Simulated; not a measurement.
# TaC (Fm-3m): cell relaxations under several functionals from a Python script

Wanted for TaC (Fm-3m): cell relaxations under several functionals.

The COD entry's cell or inner coordinates are ideal or old and differ from later refinements, so a difference from it is no clean test against experiment.

Program: an electronic-structure code through its Python package. The levels of theory stand in the script. These are calculated values, not measurements.

**Experimental background.**

Rietveld refinement of X-ray data from a commercial powder gives $a = 4.4557 \pm 0.0001$ Å at room temperature [1]. A 150 nm sputtered (111) film on sapphire, annealed at 1600 °C, is slightly rhombohedral, with a cell angle of 89.7° [2]; this describes the supported film, not the bulk cubic phase.

Magnetic susceptibility places the superconducting transition at 10.3 K both in loose powder [1] and in a flux-grown single crystal [3]. An s-wave fit to the crystal's specific heat gives a lower 9.7 K [3]. A 3 nm epitaxial (111) film on 4H-SiC has its resistive transition at 9.1 K, which the source considers consistent with stoichiometric cubic TaC [4]. Carbon vacancies, common in this carbide, lower the transition temperature.

The normal-state electronic specific-heat coefficient is $3.1 \pm 0.8$ mJ mol$^{-1}$ K$^{-2}$ for pressed powder [1]. The crystal gives 2.21 mJ mol$^{-1}$ K$^{-2}$, from a fit that left the coefficient free in case part of the sample was not superconducting [3]. Electron-phonon coupling raises this coefficient above the bare band-structure value by a factor $1+\lambda$.

The coupling constant $\lambda$, derived from the McMillan formula with $\mu^* = 0.13$, is $0.65 \pm 0.03$ for the powder [1] and 0.986 for the crystal [3]. With nearly equal transition temperatures, the difference lies in the Debye temperatures used; the larger $\lambda$ rests on a resistive one that is unusually low for so stiff a carbide, and is therefore doubtful.

Sources

[1] "Superconductivity and topological aspects of the rock-salt carbides NbC and TaC" (2020, arXiv:2006.02321)
[2] "Designing low-cost TaC virtual substrates for $Al_xGa_{1-x}N$ epitaxy" (2022, arXiv:2208.11769)
[3] "Superconductivity in centrosymmetric topological superconductor candidate TaC" (2021, arXiv:2102.02003)
[4] "Bottom-up growth of monolayer honeycomb SiC" (2023, arXiv:2301.06498)

The runs below aren't set against these values.

## 1. The structure

Symmetry: Fm-3m, No. 225, cubic system. The conventional cell has a = 4.446 Å, b = 4.446 Å, c = 4.446 Å, α = 90.00°, β = 90.00°, γ = 90.00°. Ta (site symmetry m-3m) is surrounded by 6 C at 2.22 Å. C (site symmetry m-3m) has 6 Ta at 2.22 Å as nearest neighbours.

No structure file is read: the coordinates are typed or built in the script.

## 2. The script

Input file lattice_tac.py:

```python
# -*- coding: utf-8 -*-
"""Relaxed cell of TaC under several functionals."""

import warnings

import dft as az
import numpy as np

def edges_and_angles(cell):
    cell = np.asarray(cell)
    a, b, c = np.linalg.norm(cell, axis=1)
    cosines = cell[1] @ cell[2] / (b * c), cell[0] @ cell[2] / (a * c), cell[0] @ cell[1] / (a * b)
    return (a, b, c, *np.degrees(np.arccos(cosines)))


def main():
    warnings.simplefilter("ignore", az.DeckWarning)

    crystal = (
        az.Lattice.fcc(4.446)
        .space_group(225)
        .atom("Ta", (0.0, 0.0, 0.0))
        .atom("C", (0.5, 0.0, 0.0))
        .primitive()
    )

    job = (
        crystal.calculation()
        .occupations(az.OccupationsMethod.GAUSSIAN, width=0.05)
        .kpoints(14)
        .relax(cell=True, force_tolerance=0.05)
    )

    levels = [("revpbe", "d3bj"), ("pbe", "d3bj"), ("r2scan", "d4"), ("pbe", "d4")]
    print("level            a       b       c    alpha   beta  gamma  V/atom  steps")
    for name, dispersion in levels:
        seen = []
        run = job.functional(name, dispersion=dispersion).session().plan()
        out = run.execute(on_event=lambda e: seen.append(e) if e["event"] == "relax_step" else None)
        cell = out.lattice.cell_ang
        label = name if dispersion == "none" else f"{name}+{dispersion}"
        print("{:13s} {:7.4f} {:7.4f} {:7.4f} {:6.2f} {:6.2f} {:6.2f}".format(label, *edges_and_angles(cell)), f"{abs(np.linalg.det(cell)) / len(out.lattice.sites):7.3f} {len(seen):5d}")


if __name__ == "__main__":
    main()
```

## 3. The run

Started as:

```console
python lattice_tac.py
```

Output:

```text
level            a       b       c    alpha   beta  gamma  V/atom  steps
revpbe+d3bj    3.1334  3.1334  3.1334  60.00  60.00  60.00  10.877     6
pbe+d3bj       3.1428  3.1428  3.1428  60.00  60.00  60.00  10.975     4
r2scan+d4      3.1510  3.1510  3.1510  60.00  60.00  60.00  11.061     4
pbe+d4         3.1512  3.1512  3.1512  60.00  60.00  60.00  11.063     4
```

Run time: 46 s. Hardware: 1 thread of Arm Neoverse V1, shared host; peak memory 0.5 GiB.

## 4. The engine's runs

From the records of these 4 runs:

| run | functional | dispersion | energy (eV/atom) | final volume (Å³/atom) | pressure (GPa) | SCF cycles in all | CPU time (s) |
| --- | --- | --- | --- | --- | --- | --- | --- |
| 1 | revpbe | d3bj | -5097.9533 | 10.88 | 0.00 | 41 | 12 |
| 2 | pbe | d3bj | -5092.6490 | 10.98 | 0.00 | 26 | 7.6 |
| 3 | r2scan | d4 | -5098.7825 | 11.06 | -0.01 | 23 | 15 |
| 4 | pbe | d4 | -5092.4859 | 11.06 | 0.00 | 26 | 9.2 |

Energies are free energies F = E - TS of the smeared occupations. Totals hang on method, basis and potentials, so only like runs compare.

## 5. How the relaxation of run 1 went

Relaxation path:

```
step  E - E(step 1) (eV/cell)  largest force component (eV/Å)  pressure (GPa)  volume (Å³)
   1                   0.0000                          0.0000           -3.35        21.97
   2                  -0.0022                          0.0000            1.95        21.63
   3                  -0.0027                          0.0000           -0.03        21.76
   4                  -0.0023                          0.0000           -0.05        21.76
   5                  -0.0023                          0.0000            0.00        21.75
   6                  -0.0023                          0.0000            0.00        21.75
```

Step 1 is the start. Steps 4, 6 each repeat the geometry before them on a plane-wave basis chosen anew, so the energy can jump there without any move.

Lengths and angles in the start's conventional setting:

|  | before | after | change |
| --- | --- | --- | --- |
| a (Å) | 4.446 | 4.431 | -0.3 % |
| b (Å) | 4.446 | 4.431 | -0.3 % |
| c (Å) | 4.446 | 4.431 | -0.3 % |
| volume (Å³/atom) | 10.99 | 10.88 | -1.0 % |
| shortest distance (Å) | 2.223 | 2.216 | -0.3 % |
| space group (0.01 Å) | Fm-3m | Fm-3m | same |

The run keeps the 48 symmetry operations of the start, so it could not have lowered the symmetry.

## 6. Path of the relaxation of run 4

Step by step:

| step | energy from step 1 (eV/cell) | largest force component (eV/Å) | pressure (GPa) | volume (Å³) |
| --- | --- | --- | --- | --- |
| 1 | 0.0000 | 0.0000 | 2.38 | 21.97 |
| 2 | -0.0003 | 0.0000 | -1.31 | 22.21 |
| 3 | -0.0008 | 0.0000 | -0.01 | 22.13 |
| 4 | -0.0012 | 0.0000 | 0.00 | 22.13 |

Step 1 is the start. Step 4 repeats the geometry before it on a plane-wave basis chosen anew for that cell, so its energy need not be comparable with the rows above.

Lengths and angles in the start's conventional setting:

|  | before | after | change |
| --- | --- | --- | --- |
| a (Å) | 4.446 | 4.456 | +0.2 % |
| b (Å) | 4.446 | 4.456 | +0.2 % |
| c (Å) | 4.446 | 4.456 | +0.2 % |
| volume (Å³/atom) | 10.99 | 11.06 | +0.7 % |
| shortest distance (Å) | 2.223 | 2.228 | +0.2 % |
| space group (0.01 Å) | Fm-3m | Fm-3m | same |

Forces and stress were held to the start's 48 operations: a distortion of lower symmetry was not tested.

## 7. Outcome

| quantity | value |
| --- | --- |
| runs compared | 4 |
| relaxed volume | 10.88 (revpbe d3bj) to 11.06 Å³/atom (pbe d4) |

From smallest to largest: revPBE+D3BJ (10.88 Å³ an atom, -1.0 % against the start), PBE+D3BJ (10.98 Å³ an atom, -0.1 % against the start), r2SCAN+D4 (11.06 Å³ an atom, +0.7 % against the start) and PBE+D4 (11.06 Å³ an atom, +0.7 % against the start). The spread is 1.7 % in volume. In run 1, the volume shrank by 1.0 % over 3 moves, and the space group stayed Fm-3m. In run 4, over 2 moves the cell grew by 0.7 % in volume, and the space group stayed Fm-3m. Notes:
- Forces vanish by symmetry, so the ions can't move, and the end may be a saddle.
- Edges and angles that the script prints are those of the cell as typed, here a primitive one.
- Of the deposited cell: the entry's cell lengths or inner coordinates differ somewhat from later room-temperature determinations.
- Spin-orbit coupling, which matters for elements this heavy, is left out.
